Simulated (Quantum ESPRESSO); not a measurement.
**PtS2 in Quantum ESPRESSO: the effect of target pressure**

Crystal: PtS2.

```
Pt S
1.0
     3.54320    0.00000    0.00000
    -1.77160    3.06850    0.00000
     0.00000    0.00000    5.03880
Pt S
1 2
Direct
  0.00000 0.00000 0.00000
  0.66667 0.33333 0.77300
  0.33333 0.66667 0.22700
```

Alike in all runs:

| Property | Result |
| --- | --- |
| Program | Quantum ESPRESSO 7.5 |
| Task | phonons |
| Functional | PBEsol |
| Potentials or basis | GBRV 1.5 PBEsol |
| Cutoff | 612 eV |
| Density cutoff | 4898 eV |
| k mesh | 6 × 6 × 4, shifted |
| Occupations | fermi-dirac, width 0.05 eV |
| Spin | no spin polarisation |

Each run relaxes the cell or the atoms first.

```tsv
target pressure	relaxed volume (Å³/atom)	highest phonon frequency (cm⁻¹)
0 GPa	17.61	331
10 GPa	15.23	360
25 GPa	13.86	416
50 GPa	?	?
80 GPa	11.68	525
```

Problem. What does the run with target pressure 50 GPa give?

Solution. Relaxed volume 12.63 Å³/atom; highest phonon frequency 487 cm⁻¹.

Worked out: A parabola through the other rows of the relaxed volume, of slope -0.0425 Å³/atom per GPa there, gives 11.68 Å³/atom, against the run's 12.63. A parabola through the other rows of the highest phonon frequency, of slope 2.12 cm⁻¹ per GPa there, gives 477 cm⁻¹, against the run's 487.

Caveats: the layers were relaxed without a dispersion term, so their spacing and the soft interlayer modes are unreliable; the mesh is thin for the phonons of a metal (some runs); the volume moved by over 15 % at a fixed basis, so the end points are rough (some runs); the cell is more than 3 GPa from zero pressure, which shifts response properties (some runs).

Timing: 5 timed runs behind this (PBEsol phonon) took 2.6 to 4.7 min of wall time each (median 3.1 min), on 4 MPI ranks of Arm Neoverse V2. The hosts were shared, so the times are rough.
